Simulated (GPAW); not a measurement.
# Cr3As (I4/mmm) in GPAW: band structure with LDA

Aim: the band structure of Cr3As with LDA.

All numbers are computed with GPAW 26.7.0; they aren't measurements. Logs are shortened: lines on timing, memory, paths and dates and some standing lists are left out, and cuts for length are marked. The log counts tension as positive stress, the text compression.

**1. The crystal as given**

Symmetry: I4/mmm, No. 139, tetragonal system. Conventional cell: a = 3.471 Å, b = 3.471 Å, c = 8.181 Å, α = 90.00°, β = 90.00°, γ = 90.00°. Around As (site symmetry 4/mmm) lie 12 Cr at 2.45 to 2.68 Å. Around Cr (site symmetry 4/mmm) lie 4 As at 2.45 Å and 8 Cr at 2.68 Å. Around Cr (site symmetry -4m2) lie 8 Cr at 2.45 to 2.68 Å and 4 As at 2.68 Å.

The cell comes from a database or a generator and needn't be the stable form of this composition.

**2. Band structure, LDA, collinear spin, ferromagnetic start**

Input file run.py:

```python
from ase import Atoms
from ase.dft.bandgap import bandgap
from ase.io import write
from ase.units import GPa
from gpaw import GPAW, PW

atoms = Atoms(['As', 'Cr', 'Cr', 'Cr'],
              cell=[[-1.735721, 1.735721, 4.09065],
                    [1.735721, -1.735721, 4.09065],
                    [1.735721, 1.735721, -4.09065]],
              scaled_positions=[[0.0, 0.0, 0.0],
                                [0.5, 0.5, 0.0],
                                [0.25, 0.75, 0.5],
                                [0.75, 0.25, 0.5]],
              pbc=True)
atoms.set_initial_magnetic_moments([0.0, 3.0, 3.0, 3.0])

calc = GPAW(mode=PW(600),
            xc='LDA',
            kpts={'size': (7, 7, 7), 'gamma': True},
            occupations={'name': 'fermi-dirac', 'width': 0.05},
            nbands=27,
            convergence={'density': 1e-05, 'energy': 1e-05},
            maxiter=150,
            txt='gpaw.txt')
atoms.calc = calc
energy = atoms.get_potential_energy()
forces = atoms.get_forces()
stress = atoms.get_stress()
calc.write('gs.gpw')
write('result.traj', atoms)
print(f'Energy: {energy:.6f} eV')
print('Forces (eV/A):')
print(forces.round(4))
print('Stress (GPa):', (stress / GPa).round(3))
print('Moments:', calc.get_magnetic_moments().round(3))
print('Fermi level:', round(calc.get_fermi_level(), 4), 'eV')
print(f'Gap: {bandgap(calc)[0]:.4f} eV, direct: {bandgap(calc, direct=True)[0]:.4f} eV')

path = atoms.cell.bandpath('GXYSGZS1NPY1Z,XP', npoints=100, eps=1e-4)
bs_calc = calc.fixed_density(kpts=path, symmetry='off', nbands=40,
                             convergence={'bands': 'CBM+6.0', 'eigenstates': 1e-6}, txt='bands.txt')
bs = bs_calc.band_structure()
bs.write('bs.json')
print(f'Gap on the path: {bandgap(bs_calc)[0]:.4f} eV')
```

Potentials or basis: the program's PAW data sets (release 1.2.1) made for this functional, pw.

On the command line:

```sh
$ OMP_NUM_THREADS=1 python run.py
```

gpaw.txt:

```text
__  _  _
 | _ |_)|_||  |
 |__||  | ||/\| - 26.7.0

Input parameters:
  mode=PW(ecut=600.0),
  convergence={'density': 1e-05, 'energy': 1e-05},
  kpts=MonkhorstPack(size=(7, 7, 7), gamma=True),
  maxiter=150,
  nbands=27,
  occupations=Occupations(name='fermi-dirac', width=0.05),
  xc=XC(name='LDA')

Diagonalizing LCAO Hamiltonian
Converting LCAO to pw mode

       Cr
        Cr

            Cr

       As

Atoms  # Å, Bohr magnetons
|   | symbol |         x |        y |        z |    initial magnetic moments |
|---|--------|-----------|----------|----------|-----------------------------|
| 0 |     As |  0.000000 | 0.000000 | 0.000000 | ( 0.0000,  0.0000,  0.0000) |
| 1 |     Cr |  0.000000 | 0.000000 | 4.090650 | ( 0.0000,  0.0000,  3.0000) |
| 2 |     Cr |  1.735721 | 0.000000 | 2.045325 | ( 0.0000,  0.0000,  3.0000) |
| 3 |     Cr | -0.000000 | 1.735721 | 2.045325 | ( 0.0000,  0.0000,  3.0000) |

Unit cell  # Å
| periodic |         x |         y |         z |  lengths |     angles |
|----------|-----------|-----------|-----------|----------|------------|
|      yes | -1.735721 |  1.735721 |  4.090650 | 4.770626 | 137.328184 |
|      yes |  1.735721 | -1.735721 |  4.090650 | 4.770626 | 137.328184 |
|      yes |  1.735721 |  1.735721 | -4.090650 | 4.770626 |  61.933490 |

Number of symmetries: 16
Symmetry operations  # r_c * U_cc + t_c -> r_c
|    | kind |            matrix            |
|----|------|------------------------------|
|  0 |  σ   |  1, 1, 1,  0, 0,-1,  0,-1, 0 |
|  1 |  C4  |  1, 1, 1,  0, 0,-1, -1, 0, 0 |
|  2 |  E   |  1, 0, 0,  0, 1, 0,  0, 0, 1 |
|  3 |  σ   |  1, 0, 0,  0, 1, 0, -1,-1,-1 |
|  4 |  σ   |  0, 1, 0,  1, 0, 0,  0, 0, 1 |
|  5 |  C2  |  0, 1, 0,  1, 0, 0, -1,-1,-1 |
|  6 |  C2  |  0, 0, 1, -1,-1,-1,  1, 0, 0 |
|  7 |  S4  |  0, 0, 1, -1,-1,-1,  0, 1, 0 |
|  8 |  C4  |  0, 0,-1,  1, 1, 1,  0,-1, 0 |
|  9 |  σ   |  0, 0,-1,  1, 1, 1, -1, 0, 0 |
| 10 |  σ   |  0,-1, 0, -1, 0, 0,  1, 1, 1 |
| 11 |  C2  |  0,-1, 0, -1, 0, 0,  0, 0,-1 |
| 12 |  C2  | -1, 0, 0,  0,-1, 0,  1, 1, 1 |
| 13 |  i   | -1, 0, 0,  0,-1, 0,  0, 0,-1 |
| 14 |  S4  | -1,-1,-1,  0, 0, 1,  1, 0, 0 |
| 15 |  C2  | -1,-1,-1,  0, 0, 1,  0, 1, 0 |

BZ-sampling:
  Number of BZ points: 343
  Number of IBZ points: 40

  Monkhorst-Pack size: [7, 7, 7]
  Monkhorst-Pack shift: [0, 0, 0]

K-points  # in reciprocal-cell coordinates
|     |                                coordinates |     weight |
|-----|--------------------------------------------|------------|
|   0 | (  0.00000000,   0.00000000,   0.00000000) | 0.00291545 |
|   1 | (  0.14285714,  -0.14285714,   0.00000000) | 0.01166181 |
|   2 | (  0.14285714,  -0.14285714,   0.14285714) | 0.01166181 |
|   3 | (  0.14285714,   0.00000000,   0.00000000) | 0.02332362 |
|   4 | (  0.14285714,   0.14285714,  -0.14285714) | 0.00583090 |
|   5 | (  0.28571429,  -0.28571429,   0.00000000) | 0.01166181 |
|   6 | (  0.28571429,  -0.28571429,   0.14285714) | 0.02332362 |
|   7 | (  0.28571429,  -0.28571429,   0.28571429) | 0.01166181 |
|   8 | (  0.28571429,  -0.14285714,   0.00000000) | 0.04664723 |
|   9 | (  0.28571429,  -0.14285714,   0.14285714) | 0.02332362 |
| ... |                                            |            |
|  39 | (  0.42857143,   0.42857143,   0.42857143) | 0.02332362 |

Plane wave coefficients: 1660
Cutoff: 600.0 eV

Spin-components: 2 (collinear spins)
Bands:           27
Projectors:      23
Spin-degeneracy: 1
Datatype:        complex128

Parallelization:
  kpt:    1
  domain: 1
  band:   1

Density:
  Valence electrons: 23.0
  Components: 2
  Grid points: [27 27 27]
  Charge: 0.0  # |e|

Potential:
  Grid points: [27 27 27]

species:
  As:
    name:    Arsenic
    Z:       33.0
    valence: 5
    core:    28
    charge:  0.0  # [|e|]
    compensation charges:
      type: gauss
      rc: 0.33  # [Å]
      lmax: 2
    cutoffs:
      filter: 1.87  # [Å]
      core: 2.96  # [Å]
    projectors
    | kind |    occ | energy [eV] | rcut [Å] |
    |------|--------|-------------|----------|
    |   4s |  2.000 |     -14.691 |    1.058 |
    |   4p |  3.000 |      -5.342 |    1.058 |
    |    s |        |      12.520 |    1.058 |
    |    p |        |      21.869 |    1.058 |
    |    d |        |       0.000 |    1.058 |

    Using partial waves for As as LCAO basis

  Cr:
    name:    Chromium
    Z:       24.0
    valence: 6
    core:    18
    charge:  0.0  # [|e|]
    compensation charges:
      type: gauss
      rc: 0.35  # [Å]
      lmax: 2
    cutoffs:
      filter: 2.14  # [Å]
      core: 3.04  # [Å]
    projectors
    | kind |    occ | energy [eV] | rcut [Å] |
    |------|--------|-------------|----------|
    |   4s |  1.000 |      -4.191 |    1.164 |
    |   4p |  0.000 |      -1.079 |    1.217 |
    |   3d |  5.000 |      -3.128 |    1.111 |
    |    s |        |      23.021 |    1.164 |
    |    p |        |      26.132 |    1.217 |
    |    d |        |      24.083 |    1.111 |

    Using partial waves for Cr as LCAO basis

Reference energy: -146999.957909  # eV

eigensolver:
  PPCG
  Converge bands: occupied
  niter=2

density mixing:
  MSR1-Mixer
  Pratt-step length: 0.05
  Maximum mixing coefficient: 0.75
  Old densities: 10
  SVD Regularization: 0.005
  Good broyden scale: 1.0
  Trust region scale: 1.0
  Backstep threshold: 4.0
  History deletion threshold: 6.0
  Fourier metric: weight=20.0, sigma=0.015

occupation numbers:
  Fermi-Dirac:
    width: 0.0500  # eV

poisson solver:
  ecut: 4800.0  # eV

xc functional:
  name: None

convergence criteria:
- Maximum integral of absolute [dens]ity change: 1e-05 electrons / valence electron
- Maximum [total energy] change in last 3 cyles: 1e-05 eV / valence electron
- Maximum integral of absolute [eigenst]ate change: 4e-08 eV^2 / valence electron
maximum number of iterations: 150

SCF iterations
|iter     | |      energy | eigst |  dens |  magmom |
|---------|-|-------------|-------|-------|---------|
|iter:   1| |  -35.858908 | +0.20 |       |  +8.9814|
|iter:   2| |  -35.617514 | -1.68 | -0.56 |  +8.7777|
|iter:   3| |  -38.253692 | -0.85 | -0.58 |  +7.0200|
|iter:   4| |  -36.187262 | -0.74 | -0.45 |  +6.0693|
|iter:   5| |  -36.587694 | -1.43 | -0.65 |  +3.5038|
|iter:   6| |  -37.295803 | -1.31 | -0.88 |  +1.2230|
|iter:   7| |  -36.690768 | -1.39 | -0.80 |  +1.0657|
|iter:   8| |  -36.653336 | -1.94 | -1.30 |  +0.3596|
|iter:   9| |  -36.680475 | -2.45 | -1.56 |  +0.2175|
|iter:  10| |  -36.675273 | -3.07 | -1.74 |  +0.1975|
|iter:  11| |  -36.676270 | -4.01 | -2.23 |  +0.3054|
|iter:  12| |  -36.679582 | -3.94 | -2.25 |  +0.4470|
|iter:  13| |  -36.682808 | -4.12 | -2.10 |  +0.4656|
|iter:  14| |  -36.687928 | -3.76 | -2.18 |  +0.5501|
|iter:  15| |  -36.689377 | -4.32 | -2.19 |  +0.4948|
|iter:  16| |  -36.693631 | -3.45 | -2.37 |  +0.6192|
|iter:  17| |  -36.694084 | -3.55 | -2.64 |  +0.7256|
|iter:  18| |  -36.694317 | -4.11 | -2.77 |  +0.6611|
|iter:  19| |  -36.694340 | -5.16 | -3.16 |  +0.6741|
|iter:  20| |  -36.694334c| -6.11 | -3.53 |  +0.6691|
|iter:  21| |  -36.694331c| -6.93 | -4.07 |  +0.6676|
|iter:  22| |  -36.694332c| -7.38 | -4.47 |  +0.6679|
|iter:  23| |  -36.694331c| -7.60c| -4.88 |  +0.6674|
|iter:  24| |  -36.694331c| -8.01c| -5.40c|  +0.6672|

Converged in 24 steps
Energy contributions relative to reference atoms: (reference = -146999.957909)

Energy contributions:
  Kinetic:         -21.247501
  Coulomb:           8.938458
  Zero:              0.302909
  External:          0.000000
  Xc:              -24.672350
  Entropy:          -0.031696
  Spinorbit:         0.000000
  ----------------------------
  Free energy:     -36.710179
  Extrapolated:    -36.694331

dipole moment: (-10.005281, -10.005281, -3.485987)  # |e|*Ang

Total magnetic moment: (0.000000, 0.000000, 0.667245)

Local magnetic moments
|        x |        y |         z |
|----------|----------|-----------|
| 0.000000 | 0.000000 | -0.013184 |  # As   0
| 0.000000 | 0.000000 |  0.829799 |  # Cr   1
| 0.000000 | 0.000000 | -0.102092 |  # Cr   2
| 0.000000 | 0.000000 | -0.102092 |  # Cr   3

Fermi level: 11.335
Eigenvalues  # (at kpt = [0.000, 0.000, 0.000])
| band index |      eig [eV] | occ [0-1] |      eig [eV] | occ [0-1] |
|------------|---------------|-----------|---------------|-----------|
|          0 |        -2.511 |     1.000 |        -2.478 |     1.000 |
|        ... |               |           |               |           |
|          4 |         7.847 |     1.000 |         7.828 |     1.000 |
|          5 |         8.518 |     1.000 |         8.516 |     1.000 |
|          6 |         8.806 |     1.000 |         8.951 |     1.000 |
|          7 |         8.950 |     1.000 |         9.428 |     1.000 |
|          8 |        10.197 |     1.000 |        10.639 |     1.000 |
|          9 |        10.197 |     1.000 |        10.639 |     1.000 |
[... 8 lines left out ...]
|         18 |        13.892 |     0.000 |        14.318 |     0.000 |
|         19 |        14.413 |     0.000 |        14.335 |     0.000 |
|        ... |               |           |               |           |
|         26 |        20.108 |     0.000 |        20.257 |     0.000 |

No gap
No difference between direct/indirect transitions

Forces  # eV/Ang
|        x |        y |       z |
|----------|----------|---------|
| -0.00000 | -0.00000 | 0.00000 |  # As   0
| -0.00000 | -0.00000 | 0.00000 |  # Cr   1
| -0.00000 |  0.00000 | 0.00000 |  # Cr   2
|  0.00000 |  0.00000 | 0.00000 |  # Cr   3

Stress tensor  # eV/Ang^3
|         x |         y |         z |
|-----------|-----------|-----------|
|  0.097968 |  0.000000 | -0.000000 |
|  0.000000 |  0.097968 | -0.000000 |
| -0.000000 | -0.000000 |  0.096744 |

# Writing to gs.gpw (mode='')
```

Run time: 7.7 min. Hardware: 1 thread of Arm Neoverse V2, shared host; peak memory 0.54 GiB.

Results:

```
Free energy             : -36.7102 eV
Pressure                : -15.6 GPa
Band gap along the path : none (metal or under the smearing width)
Net moment              : 0.67 μB per cell
Site moments            : As -0.01; Cr +0.83, -0.10 μB
```

Stress tensor (GPa, compression positive):
```
-15.70   0.00   0.00
  0.00 -15.70   0.00
  0.00   0.00 -15.50
```

Levels at the corners of the path, in eV from the Fermi level:
Spin up:
```
point  band 10  band 11  band 12  band 13  band 14  band 15
    Γ    -1.14    -0.60    -0.42     0.45     1.08     1.08
    X    -1.14    -0.37    -0.37     0.31     0.38     0.50
    Y    -1.30    -0.50    -0.26     0.14     0.43     0.81
    S    -0.71    -0.68    -0.14     0.20     0.49     0.61
    Γ    -1.14    -0.60    -0.42     0.45     1.08     1.08
    Z    -1.64    -0.95    -0.21     1.01     1.01     1.25
   S1    -0.71    -0.68    -0.14     0.20     0.49     0.61
    N    -0.74    -0.59    -0.39    -0.04     0.33     0.39
    P    -1.45    -0.36    -0.05     0.27     0.27     0.49
   Y1    -1.30    -0.50    -0.26     0.14     0.43     0.81
    Z    -1.64    -0.95    -0.21     1.01     1.01     1.25
    X    -1.14    -0.37    -0.37     0.31     0.38     0.50
    P    -1.45    -0.36    -0.05     0.27     0.27     0.49
```
Spin down:
```
point  band 7  band 8  band 9  band 10  band 11  band 12  band 13  band 14  band 15  band 16
    Γ   -2.38   -1.91   -0.70    -0.70    -0.15    -0.05     0.39     1.03     1.03     1.80
    X   -2.04   -1.43   -1.15    -1.11     0.21     0.22     0.29     0.32     1.05     1.08
    Y   -1.81   -1.44   -1.29    -1.24    -0.45     0.34     0.36     0.74     1.19     1.19
    S   -2.01   -1.30   -1.13    -0.59    -0.26    -0.21     0.26     0.55     0.90     1.55
    Γ   -2.38   -1.91   -0.70    -0.70    -0.15    -0.05     0.39     1.03     1.03     1.80
    Z   -2.62   -1.98   -1.61    -1.61    -0.35     0.47     0.92     0.92     1.65     1.65
   S1   -2.01   -1.30   -1.13    -0.59    -0.26    -0.21     0.26     0.55     0.90     1.55
    N   -1.64   -1.26   -0.80    -0.67    -0.58     0.03     0.04     0.24     0.70     1.29
    P   -2.46   -1.84   -1.29    -1.29     0.18     0.18     0.30     0.65     0.96     1.05
   Y1   -1.81   -1.44   -1.29    -1.24    -0.45     0.34     0.36     0.74     1.19     1.19
    Z   -2.62   -1.98   -1.61    -1.61    -0.35     0.47     0.92     0.92     1.65     1.65
    X   -2.04   -1.43   -1.15    -1.11     0.21     0.22     0.29     0.32     1.05     1.08
    P   -2.46   -1.84   -1.29    -1.29     0.18     0.18     0.30     0.65     0.96     1.05
```

Caveat: the k mesh is coarse (spacing up to 0.37 Å⁻¹), so the values aren't converged.
